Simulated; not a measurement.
# Sb on a Si site in Si

Method: DFT PBE, scalar-relativistic, plane waves, PAW. Run with 420 eV cutoff, 2×2×2 k-mesh, shifted by half a step, Gaussian smearing of 0.01 eV, collinear spin in charge 0 alone.

Host crystal, relaxed:

```yaml
crystal:
  lattice:
    - [0.00000, 2.73505, 2.73505]
    - [2.73505, 0.00000, 2.73505]
    - [2.73505, 2.73505, 0.00000]
  atoms:
    - { symbol: Si, position: [0.75000, 0.75000, 0.75000] }
    - { symbol: Si, position: [0.50000, 0.50000, 0.50000] }
```

Supercell of 32 atoms, rows in host cell vectors: -1 -1 3; 3 -1 -1; -1 3 -1. Atoms relax at the host's cell from a start displaced at random by 0.06 Å near the defect, so other minima may exist. The cell is small, so energies carry finite-size errors of tenths of an eV. The host's Kohn–Sham gap is 0.61 eV. Atoms are taken from and returned to the elements' standard states. Charged cells are corrected for image charges with the computed static dielectric tensor (mean 13.0) and aligned with the host's potential at far atoms (alignment terms reach 0.34 eV; the program doubts the alignment in some charges, where it is up to 0.34 eV). No band-filling term is added, and the Fermi level counts from the host's valence band top.

Spin-orbit coupling is left out, which matters for the bands and energies of heavy elements.

Defect: Sb on a Si site set at (0.750, 0.750, 0.750) of the host cell. Before relaxation its nearest neighbours are 4 Si at 2.37 Å.

```json
{"charge": "+1", "E_f at the valence band top (eV)": "0.54", "over the neutral state (eV)": "-0.37", "moment (μB)": "0.00", "largest move (Å)": "0.20", "atoms near the site": "4 Si at 2.57 Å"}
{"charge": "0", "E_f at the valence band top (eV)": "0.91", "over the neutral state (eV)": "0.00", "moment (μB)": "0.50", "largest move (Å)": "0.21", "atoms near the site": "4 Si at 2.58 Å"}
```

Among the charges computed the stable one is +1 at the valence band top, changing to 0 at 0.37 eV. In charge 0 the cell has partly filled bands: a level of the defect may be part filled, the carrier may sit in the host's bands, or levels may cross between the k points, so transitions that involve it are doubtful. Without the alignment that the program doubts, the level (+1/0) would lie at 0.71 eV, outside the gap, so these runs don't decide whether the defect changes charge there. Fractional moments come from partly filled bands of the small cell.

Cost: 3 runs of about 6.4 core-minutes in all, on Intel Xeon 6975P-C (Granite Rapids) (shared hosts).